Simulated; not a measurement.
Si:

```
CELL_PARAMETERS angstrom
3.83132 0.00000 0.00000
-1.91566 3.31802 0.00000
0.00000 0.00000 6.33262
ATOMIC_POSITIONS crystal
Si 0.66667 0.33333 0.93699
Si 0.33333 0.66667 0.43699
Si 0.66667 0.33333 0.56301
Si 0.33333 0.66667 0.06301
```

This isn't the form of Si at room conditions, which is diamond.

Base run:

- Program: an electronic-structure code
- Functional: PBE
- Potentials or basis: all-electron LAPW, scalar-relativistic
- Cutoff: 197 eV (chosen from the basis error)
- Basis error allowed: 0.002 eV/atom
- k mesh: 8 × 8 × 4
- Occupations: fermi-dirac, width 0.05 eV
- Spin: no spin polarisation

Its results: band gap on the k mesh 0.42 eV, indirect (least direct gap 1.03 eV); pressure 1.4 GPa; largest force 0.007 eV/Å.

**Question.** After a change of settings the same cell gave: band gap on the k mesh 0.31 eV, indirect (least direct gap 0.95 eV); pressure -0.5 GPa; largest force 0.010 eV/Å. Which change was it?
A. functional from PBE to r2SCAN
B. functional from PBE to PBEsol
C. functional from PBE to LDA

**Answer.** B.

PBEsol binds more tightly than PBE, so the same cell stands under less pressure.

Wall times with 4 atoms in the input: LDA band structure, 11 s; PBE band structure, 12 s; PBEsol band structure, 12 s; r2SCAN band structure, 13 s. They ran on 2 threads of AMD EPYC 7R43 (Zen 3). Each time covers all that its run computed. The hosts were shared with other jobs. The program was a development build.
